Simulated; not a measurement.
## How TiO2 relaxes around defects on O sites

Host: TiO2 (rutile type, P4_2/mnm), a cell from the COD. Each run holds one defect in a supercell and relaxes the ions at the host's lattice; DFT with the program (plane waves and PAW, scalar-relativistic, PBE). Charged cells have a uniform background.

Question: Which defects push their neighbours away, and which pull them in?

Answer: 

| defect | cell charge | atoms in the cell | neighbours in the host (Å) | after relaxing (Å) | change (%) | gap on the mesh (eV) | absolute moment (μB) |
| --- | --- | --- | --- | --- | --- | --- | --- |
| N for O | -1 | 36 | 3 Ti at 1.95–1.98 | 1.89 | -3.4 | 1.6 | run without spin |
| N for O | 0 | 36 | 3 Ti at 1.95–1.98 | 1.97–2.00 | +1.5 | 0.5 | 1.2 |
| P for O | -1 | 36 | 3 Ti at 1.95–1.98 | 2.13–2.25 | +12.8 | 0.4 | run without spin |
| S for O | 0 | 36 | 3 Ti at 1.95–1.98 | 2.14–2.26 | +13.3 | 1.3 | run without spin |
| Cl for O | 0 | 36 | 3 Ti at 1.95–1.98 | 2.22–2.32 | +16.7 | none | 0.4 |
| Br for O | +1 | 36 | 3 Ti at 1.95–1.98 | 2.25–2.39 | +19.7 | 1.6 | run without spin |
| Sb for O | -1 | 36 | 3 Ti at 1.95–1.98 | 2.32–2.48 | +24.1 | none | run without spin |

The neighbours move outwards for N for O (0), P for O (-1), S for O, Cl for O, Br for O (+1) and Sb for O (-1). They move inwards for N for O (-1). The widest shell is that of Sb for O (-1) (+24.1 %), the tightest that of N for O (-1) (-3.4 %). Over the substituted atoms the rank correlation of the mean distance with the covalent radius of the new atom is 0.85; the charge of the cells differs too. For N for O the cell charge alone (-1 or +0) moves the mean distance from 1.89 to 1.99 Å.

The perfect cells hold 36 atoms, so the defects feel their images. No gap above 0.1 eV remains in the cells of Cl for O and Sb for O (-1), so the state there may be spread over the cell or only partly filled; the count of electrons, a small gap of the host in PBE or the small cell can cause that. The calculated pressure of the neutral cells reaches 12 GPa. The atoms started on their sites, so minima off the site may be missed. Runs in which the defect rebuilt its surroundings (a neighbour moved by more than 0.75 Å, or the shell split) are left out, so the table shows the tamer cases.

Run times: 7 timed runs behind this (inputs of 36 atoms) took 5.1 to 17 min of wall time each (median 6.9 min), on 1 to 4 threads of various Arm Neoverse and Intel Xeon processors. Launch command of the longest: `dft run input.yaml --threads 1 --pin off --max-ram 3072MiB --backend cpu --events-out ev --progress --plain --runs-dir out`. The machines were shared, and the program was a development build.
